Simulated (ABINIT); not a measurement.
# TiMo (Cmmm) in ABINIT: reference runs

Aim: a first look at TiMo with PBE, on the cell as given and on a disturbed one.

Everything below comes from runs of ABINIT 10.8.3 (patched build). Logs are shortened: lines on timing, memory, paths and dates and some standing lists are left out, and cuts for length are marked. The log counts tension as positive stress, the text compression.

## (1) The crystal as given

It takes space group Cmmm (No. 65, orthorhombic). Conventional cell: a = 3.187 Å, b = 4.721 Å, c = 4.251 Å, α = 90.00°, β = 90.00°, γ = 90.00°. Mo (site symmetry mmm) has 4 Ti at 2.66 Å and 4 Mo at 2.85 Å as nearest neighbours. Ti (site symmetry mmm) has 4 Mo at 2.66 Å and 4 Ti at 2.85 Å as nearest neighbours.

The cell comes from a database or a generator and needn't be the stable form of this composition.

## (2) Single point, PBE

run.abi reads:

```
# Pseudopotentials
pp_dirpath "./"
pseudos "Mo.GGA_PBE-JTH.xml, Ti.GGA_PBE-JTH.xml"

# Structure
acell 3*1.0 Angstrom
rprim
     1.5935720000    -2.3604228448     0.0000000000
     1.5935720000     2.3604228448     0.0000000000
     0.0000000000     0.0000000000     4.2507215034
ntypat 2
znucl 42 22
natom 2
typat 1 2
xcart
     0.0000000000     0.0000000000     0.0000000000
     3.0114146399     0.0000000000     4.0163497367
chkprim 0
chksymtnons 0
tolsym 1.0e-6

# Plane-wave basis
ecut 15.0
pawecutdg 30.0
pawxcdev 0

# k points
kptopt 1
ngkpt 10 10 6
nshiftk 1
shiftk 0.0 0.0 0.0

# Exchange and correlation
ixc 11

# Bands and occupations
nband 17
occopt 3
tsmear 0.05 eV

# SCF cycle
nstep 100
tolvrs 1.0e-9

# Output
iomode 3
prtwf 0
prteig 0
prtebands 0
enunit 2
prtden 1
prtvha 1
prtvclmb 1
prtpot 1
```

Potentials or basis: JTH PAW PBE v2.0.

The run is started by

```console
$ abinit run.abi > log 2>&1
```

run.abo:

```text
.Version 10.8.3 of ABINIT
 Symmetries : space group Cm m m (# 65); Bravais oC (1-face-center ortho.)
================================================================================
 Values of the parameters that define the memory need of the present run
     intxc =       0    ionmov =       0      iscf =      17    lmnmax =      18
     lnmax =       6     mgfft =      30  mpssoang =       3    mqgrid =    3001
     natom =       2  nloc_mem =       2    nspden =       1   nspinor =       1
    nsppol =       1      nsym =       8    n1xccc =       1    ntypat =       2
    occopt =       3   xclevel =       2
       mpw =         608          nfft =       12000          nkpt =         124
 PAW method is used; the additional fine FFT grid is defined by:
   mgfftf=        40    nfftf =     36000
================================================================================
================================================================================

--------------------------------------------------------------------------------
------------- Echo of variables that govern the present computation ------------
--------------------------------------------------------------------------------
 -outvars: echo values of preprocessed input variables --------
            acell      1.8897261259E+00  1.8897261259E+00  1.8897261259E+00 Bohr
              amu      9.59400000E+01  4.78800000E+01
          chkprim           0
      chksymtnons           0
             ecut      1.50000000E+01 Hartree
           enunit           2
                       outvar_i_n : Printing only first  50 k-points.
              ixc          11
                       outvar_i_n : Printing only first  50 k-points.
         kptrlatt       10    0    0      0   10    0      0    0    6
          kptrlen      4.81961969E+01
            natom           2
            nband          17
            ngfft          20      20      30
          ngfftdg          30      30      40
             nkpt         124
            nstep         100
             nsym           8
           ntypat           2
                       prtocc : prtvol=0, do not print more k-points.
           occopt           3
        pawecutdg      3.00000000E+01 Hartree
         pawxcdev           0
        prtebands           0
           prteig           0
           prtpot           1
         prtvclmb           1
           prtvha           1
            prtwf           0
            rprim      1.5935720000E+00 -2.3604228448E+00  0.0000000000E+00
                       1.5935720000E+00  2.3604228448E+00  0.0000000000E+00
                       0.0000000000E+00  0.0000000000E+00  4.2507215034E+00
          spgroup          65
           tolsym      1.00000000E-06
           tolvrs      1.00000000E-09
           tsmear      1.83746611E-03 Hartree
            typat      1  2
           useylm           1
                       outvars : Printing only first  50 k-points.
           xangst      0.0000000000E+00  0.0000000000E+00  0.0000000000E+00
                       1.5935720000E+00  0.0000000000E+00  2.1253607517E+00
[... 148 lines left out ...]
    1     -0.00000000000000    -0.00000000000000    -0.00000000000000
    2     -0.00000000000000    -0.00000000000000    -0.00000000000000
 frms,max,avg= 0.0000000E+00 0.0000000E+00   0.000E+00  0.000E+00  0.000E+00 e/A
 length scales=  1.889726125908  1.889726125908  1.889726125908 bohr
              =  1.000000000000  1.000000000000  1.000000000000 angstroms
 Fermi (or HOMO) energy (hartree) =   0.38524   Average Vxc (hartree)=  -0.44028
 Eigenvalues (hartree) for nkpt= 124  k points:
 kpt#   1, nband= 17, wtk=  0.00167, kpt=  0.0000  0.0000  0.0000 (reduced coord)
  -1.83193   -1.68514   -0.88703   -0.86889   -0.86298   -0.80490   -0.80441   -0.80313
   0.15385    0.24668    0.32242    0.36841    0.38521    0.42506    0.47282    0.47438
   0.48975
      occupation numbers for kpt#   1
   2.00000    2.00000    2.00000    2.00000    2.00000    2.00000    2.00000    2.00000
   2.00000    2.00000    2.00000    1.99979    1.00820    0.00000    0.00000    0.00000
   0.00000
 prteigrs : prtvol=0 or 1, do not print more k-points.

 Fermi (or HOMO) energy (eV) =  10.48281   Average Vxc (eV)= -11.98064
 Eigenvalues (   eV  ) for nkpt= 124  k points:
 kpt#   1, nband= 17, wtk=  0.00167, kpt=  0.0000  0.0000  0.0000 (reduced coord)
 -49.84926  -45.85491  -24.13740  -23.64373  -23.48299  -21.90242  -21.88907  -21.85431
   4.18636    6.71261    8.77356   10.02502   10.48199   11.56655   12.86616   12.90860
  13.32671
 prteigrs : prtvol=0 or 1, do not print more k-points.

--- !EnergyTerms
iteration_state     : {dtset: 1, }
comment             : Components of total free energy in Hartree
kinetic             :  1.74966650168694E+01
hartree             :  2.16357057992492E+01
xc                  : -7.10890273321119E+00
Ewald energy        : -1.02701816096104E+02
psp_core            :  6.40997055379334E+00
local_psp           : -7.15379884865276E+01
PAW spherical_terms :  8.30601925008472E+00
internal            : -1.27500346695846E+02
'-kT*entropy'       : -6.67618488026365E-04
total_energy        : -1.27501014314334E+02
total_energy_eV     : -3.46947934726170E+03
...

--- !EnergyTermsDC
iteration_state     : {dtset: 1, }
comment             : '"Double-counting" decomposition of free energy'
band_energy         : -1.40224481552550E+01
Ewald energy        : -1.02701816096104E+02
psp_core            :  6.40997055379334E+00
xc_dc               : -2.00812224387110E+01
PAW spherical_terms :  2.89516858160307E+00
internal            : -1.27500347554674E+02
'-kT*entropy'       : -6.67618488026365E-04
total_energy_dc     : -1.27501015173162E+02
total_energy_dc_eV  : -3.46947937063158E+03
...

--- !EnergyTermsWithPAWCore
iteration_state     : {dtset: 1, }
comment             : 'Components of total free energy, including PAW core contributions'
Total energy        : -4.90283606475678E+03
Total energy DC     : -4.90283606561561E+03
Total energy (eV)   : -1.33412965858822E+05
Total energy DC (eV): -1.33412965882192E+05
...

 Cartesian components of stress tensor (hartree/bohr^3)
  sigma(1 1)= -3.55130327E-06  sigma(3 2)=  0.00000000E+00
  sigma(2 2)=  4.76171496E-05  sigma(3 1)=  0.00000000E+00
  sigma(3 3)= -4.23880768E-05  sigma(2 1)=  0.00000000E+00

-Cartesian components of stress tensor (GPa)         [Pressure= -1.6454E-02 GPa]
- sigma(1 1)= -1.04482950E-01  sigma(3 2)=  0.00000000E+00
- sigma(2 2)=  1.40094491E+00  sigma(3 1)=  0.00000000E+00
- sigma(3 3)= -1.24710028E+00  sigma(2 1)=  0.00000000E+00

== END DATASET(S) ==============================================================
================================================================================

 -outvars: echo values of variables after computation  --------
            acell      1.8897261259E+00  1.8897261259E+00  1.8897261259E+00 Bohr
           etotal     -1.2750101517E+02
            fcart     -0.0000000000E+00 -0.0000000000E+00 -0.0000000000E+00
                      -0.0000000000E+00 -0.0000000000E+00 -0.0000000000E+00
            rprim      1.5935720000E+00 -2.3604228448E+00  0.0000000000E+00
                       1.5935720000E+00  2.3604228448E+00  0.0000000000E+00
                       0.0000000000E+00  0.0000000000E+00  4.2507215034E+00
           strten     -3.5513032747E-06  4.7617149635E-05 -4.2388076788E-05
                       0.0000000000E+00  0.0000000000E+00  0.0000000000E+00
           xangst      0.0000000000E+00  0.0000000000E+00  0.0000000000E+00
                       1.5935720000E+00  0.0000000000E+00  2.1253607517E+00
             xred      0.0000000000E+00  0.0000000000E+00  0.0000000000E+00
                       5.0000000000E-01  5.0000000000E-01  5.0000000000E-01
 Calculation completed.
```

Wall time 43 s (1 thread of Arm Neoverse V1, shared host); peak memory 0.13 GiB.

Results:

```
Free energy                                           : -3469.4794 eV
Pressure                                              : 0.0 GPa
Band gap on the k mesh                                : none (metal or under the smearing width)
Valence electrons inside the program's atomic spheres : Mo 11.32; Ti 10.28
```

Stress tensor (GPa, compression positive):
```
 0.10  0.00  0.00
 0.00 -1.40  0.00
 0.00  0.00  1.25
```

## (3) Single point, PBE (atoms moved at random, drawn with an rms of 0.05 Å)

run.abi reads:

```
# Pseudopotentials
pp_dirpath "./"
pseudos "Mo.GGA_PBE-JTH.xml, Ti.GGA_PBE-JTH.xml"

# Structure
acell 3*1.0
rprim
     3.0114146399    -4.4605527150     0.0000000000
     3.0114146399     4.4605527150     0.0000000000
     0.0000000000     0.0000000000     8.0326994735
ntypat 2
znucl 42 22
natom 2
typat 1 2
xred
     0.0084200000     0.0048070000     0.0056310000
     0.5007300000     0.4916300000     0.4988790000
chkprim 0
chksymtnons 0
tolsym 1.0e-6

# Plane-wave basis
ecut 15.0
pawecutdg 30.0
pawxcdev 0

# k points
kptopt 1
ngkpt 10 10 6
nshiftk 1
shiftk 0.0 0.0 0.0

# Exchange and correlation
ixc 11

# Bands and occupations
nband 17
occopt 3
tsmear 0.05 eV

# SCF cycle
nstep 100
tolvrs 1.0e-9

# Output
iomode 3
prtwf 0
prteig 0
prtebands 0
prtden 1
prtvha 1
prtvclmb 1
prtpot 1
```

Potentials or basis: JTH PAW PBE v2.0.

The run is started by

```console
$ abinit run.abi > log 2>&1
```

run.abo:

```text
.Version 10.8.3 of ABINIT
 Symmetries : space group P1 (#  1); Bravais aP (primitive triclinic)
================================================================================
 Values of the parameters that define the memory need of the present run
     intxc =       0    ionmov =       0      iscf =      17    lmnmax =      18
     lnmax =       6     mgfft =      30  mpssoang =       3    mqgrid =    3001
     natom =       2  nloc_mem =       2    nspden =       1   nspinor =       1
    nsppol =       1      nsym =       1    n1xccc =       1    ntypat =       2
    occopt =       3   xclevel =       2
       mpw =         608          nfft =       12000          nkpt =         304
 PAW method is used; the additional fine FFT grid is defined by:
   mgfftf=        40    nfftf =     36000
================================================================================
================================================================================

--------------------------------------------------------------------------------
------------- Echo of variables that govern the present computation ------------
--------------------------------------------------------------------------------
 -outvars: echo values of preprocessed input variables --------
            acell      1.0000000000E+00  1.0000000000E+00  1.0000000000E+00 Bohr
              amu      9.59400000E+01  4.78800000E+01
          chkprim           0
      chksymtnons           0
             ecut      1.50000000E+01 Hartree
                       outvar_i_n : Printing only first  50 k-points.
              ixc          11
                       outvar_i_n : Printing only first  50 k-points.
         kptrlatt       10    0    0      0   10    0      0    0    6
          kptrlen      4.81961968E+01
            natom           2
            nband          17
            ngfft          20      20      30
          ngfftdg          30      30      40
             nkpt         304
            nstep         100
             nsym           1
           ntypat           2
                       prtocc : prtvol=0, do not print more k-points.
           occopt           3
        pawecutdg      3.00000000E+01 Hartree
         pawxcdev           0
        prtebands           0
           prteig           0
           prtpot           1
         prtvclmb           1
           prtvha           1
            prtwf           0
            rprim      3.0114146399E+00 -4.4605527150E+00  0.0000000000E+00
[... 166 lines left out ...]
 kpt#   1, nband= 17, wtk=  0.00167, kpt=  0.0000  0.0000  0.0000 (reduced coord)
  -1.83195   -1.68507   -0.88713   -0.86894   -0.86299   -0.80486   -0.80433   -0.80303
   0.15389    0.24668    0.32240    0.36844    0.38507    0.42504    0.47177    0.47276
   0.48534
      occupation numbers for kpt#   1
   2.00000    2.00000    2.00000    2.00000    2.00000    2.00000    2.00000    2.00000
   2.00000    2.00000    2.00000    1.99980    1.07960    0.00000    0.00000    0.00000
   0.00000
 prteigrs : prtvol=0 or 1, do not print more k-points.

--- !EnergyTerms
iteration_state     : {dtset: 1, }
comment             : Components of total free energy in Hartree
kinetic             :  1.74983545698282E+01
hartree             :  2.16508830011701E+01
xc                  : -7.10917400486675E+00
Ewald energy        : -1.02686648158325E+02
psp_core            :  6.40997056674086E+00
local_psp           : -7.15697419536268E+01
PAW spherical_terms :  8.30623051073511E+00
internal            : -1.27500125468344E+02
'-kT*entropy'       : -6.68059681688637E-04
total_energy        : -1.27500793528026E+02
total_energy_eV     : -3.46947333936019E+03
...

--- !EnergyTermsDC
iteration_state     : {dtset: 1, }
comment             : '"Double-counting" decomposition of free energy'
band_energy         : -1.40225823941875E+01
Ewald energy        : -1.02686648158325E+02
psp_core            :  6.40997056674086E+00
xc_dc               : -2.00963067431999E+01
PAW spherical_terms :  2.89543977017172E+00
internal            : -1.27500126958800E+02
'-kT*entropy'       : -6.68059681688637E-04
total_energy_dc     : -1.27500795018481E+02
total_energy_dc_eV  : -3.46947337991755E+03
...

--- !EnergyTermsWithPAWCore
iteration_state     : {dtset: 1, }
comment             : 'Components of total free energy, including PAW core contributions'
Total energy        : -4.90283584397047E+03
Total energy DC     : -4.90283584546093E+03
Total energy (eV)   : -1.33412959850921E+05
Total energy DC (eV): -1.33412959891478E+05
...

 Cartesian components of stress tensor (hartree/bohr^3)
  sigma(1 1)= -5.12609501E-06  sigma(3 2)= -4.14081862E-07
  sigma(2 2)=  4.46688589E-05  sigma(3 1)= -2.17743761E-06
  sigma(3 3)= -4.54244383E-05  sigma(2 1)=  6.58562995E-07

-Cartesian components of stress tensor (GPa)         [Pressure=  5.7682E-02 GPa]
- sigma(1 1)= -1.50814922E-01  sigma(3 2)= -1.21827090E-02
- sigma(2 2)=  1.31420320E+00  sigma(3 1)= -6.40624261E-02
- sigma(3 3)= -1.33643312E+00  sigma(2 1)=  1.93755923E-02

== END DATASET(S) ==============================================================
================================================================================

 -outvars: echo values of variables after computation  --------
            acell      1.0000000000E+00  1.0000000000E+00  1.0000000000E+00 Bohr
           etotal     -1.2750079502E+02
            fcart     -3.9934666617E-03 -7.8336428845E-04 -3.1742962463E-03
                       3.9934666617E-03  7.8336428845E-04  3.1742962463E-03
            rprim      3.0114146399E+00 -4.4605527150E+00  0.0000000000E+00
                       3.0114146399E+00  4.4605527150E+00  0.0000000000E+00
                       0.0000000000E+00  0.0000000000E+00  8.0326994735E+00
           strten     -5.1260950070E-06  4.4668858865E-05 -4.5424438332E-05
                      -4.1408186247E-07 -2.1774376068E-06  6.5856299539E-07
           xangst      2.1078176830E-02 -8.5282077325E-03  2.3935812769E-02
                       1.5813971089E+00 -2.1479847873E-02  2.1205956915E+00
             xred      8.4200000000E-03  4.8070000000E-03  5.6310000000E-03
                       5.0073000000E-01  4.9163000000E-01  4.9887900000E-01
 Calculation completed.
```

It took 1.7 min on 1 thread of Arm Neoverse V1, shared host; peak memory 0.19 GiB.

Results:

```yaml
Free_energy: -3469.4734 eV
Pressure: 0.1 GPa
Largest_force: 0.265 eV/Å
Band_gap_on_the_k_mesh: none (metal or under the smearing width)
Valence_electrons_inside_the_program's_atomic_spheres: Mo 11.31; Ti 10.28
```

Forces in eV/Å, atoms in the order of the input:
```
Mo  -0.205 -0.040 -0.163
Ti   0.205  0.040  0.163
```
